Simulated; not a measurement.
YSb:

```
Sb Y
1.0
     0.00000    3.09500    3.09500
     3.09500    0.00000    3.09500
     3.09500    3.09500    0.00000
Sb Y
1 1
Cartesian
  0.0000 0.0000 0.0000
  3.0950 3.0950 3.0950
```

Base run:

* Program: an electronic-structure code
* Functional: PBEsol
* Potentials or basis: built-in PAW
* Cutoff: 420 eV (not typed: the program's choice for these potentials)
* k mesh: 8 × 8 × 8
* Occupations: fermi-dirac, width 0.05 eV
* Spin: no spin polarisation
* Hubbard terms: Y d U = 5 eV

Its results: band gap on the k mesh 0.36 eV, indirect (least direct gap 1.46 eV); pressure 4.8 GPa.

**Question.** The run is repeated on the same cell with these changes: hubbard terms from Y d U = 5 eV to Y d U = 2 eV. What comes out?

**Answer.** Band gap on the k mesh none (metal or under the smearing width); pressure 0.5 GPa.

Caveats: spin-orbit coupling is left out, which moves the levels of the heavy elements; the PAW data sets come from PBE, with cores solved anew for the run's functional, which leaves a small shift of forces and pressure; the U is typed as a test and isn't derived for this compound; U without spin polarisation on a metal has little footing (some runs).

Timing: of two timed runs behind this (PBEsol+U band structure; inputs of 2 atoms), the shorter took 3.7 s of wall time and the longer 4 s, on 2 threads of Arm Neoverse V1. Launch command: `dft run input.yaml --threads 2 --pin off --max-ram 5632MiB --backend cpu --events-out ev --progress --plain --runs-dir out`. The hosts were shared with other jobs. The program was a development build.
